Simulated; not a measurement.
**CsRb3: a fit and a missing row**

CsRb3, Fm-3m, a = 11.560 Å. The structure is a Materials Project entry; whether it is the stable form wasn't checked. The program: PBE, PAW, 420 eV, Γ-centred 6×6×6 mesh on 4 atoms, Gaussian smearing 0.10 eV; no spin polarisation. Symmetry fixes shape and atoms, so the cell is only scaled; pressure is positive in compression.

| V (Å³/atom) | P (GPa) |
| --- | --- |
| 84.973 | 0.41 |
| 87.870 | 0.29 |
| 90.767 | 0.18 |
| 93.664 | 0.09 |
| 96.561 | 0.00 |
| 99.457 | -0.07 |
| 102.354 | -0.13 |
| 106.217 | ? |

Take V0 = 96.561 Å³/atom, fit the third-order Birch–Murnaghan form to the other rows, and predict the missing pressure.

With the Eulerian strain f = ½[(V0/V)^(2/3) − 1] and y = P/[3f(1 + 2f)^(5/2)], the form is the line y = B0 + 1.5 B0 (B0′ − 4) f. Rows (f, y): 0.04448, 2.48; 0.03245, 2.55; 0.02106, 2.57; 0.01026, 2.78; -0.00975, 2.51; -0.01905, 2.51. Means f = 0.01324, y = 2.5667; Σ(Δf)² = 0.002986, ΣΔfΔy = -0.0005048; the slope is their ratio. y = 2.569 − 0.1690 f GPa, so B0 = 2.6 GPa and B0′ = 4 + 2 × (-0.1690)/(3 × 2.569) = 3.96. At V = 106.217, f = -0.03078, y = 2.574 and P = -0.20 GPa. The run gave -0.20 GPa, the same to the digits shown. The form still works here, 22 % of the fitted range beyond its end. With a term in f² added B0′ becomes 5.09, so this figure hangs on the form. For so soft a crystal pressures to 0.01 GPa are coarse: rounding alone can shift a y by 0.18 GPa, so B0′ is rough.

Wall times with 4 atoms in the input, where recorded: PBE single point (7 runs), 4.1 to 6 s each; PBE cell relaxation, 20 s. They ran on one thread of Intel Xeon 6975P-C (Granite Rapids). Launch command: `dft run input.yaml --threads 1 --pin off --max-ram 2560MiB --backend cpu --events-out ev --progress --plain --runs-dir out`. This isn't a like-for-like benchmark. The hosts were shared, so the times are rough. The program was a development build.
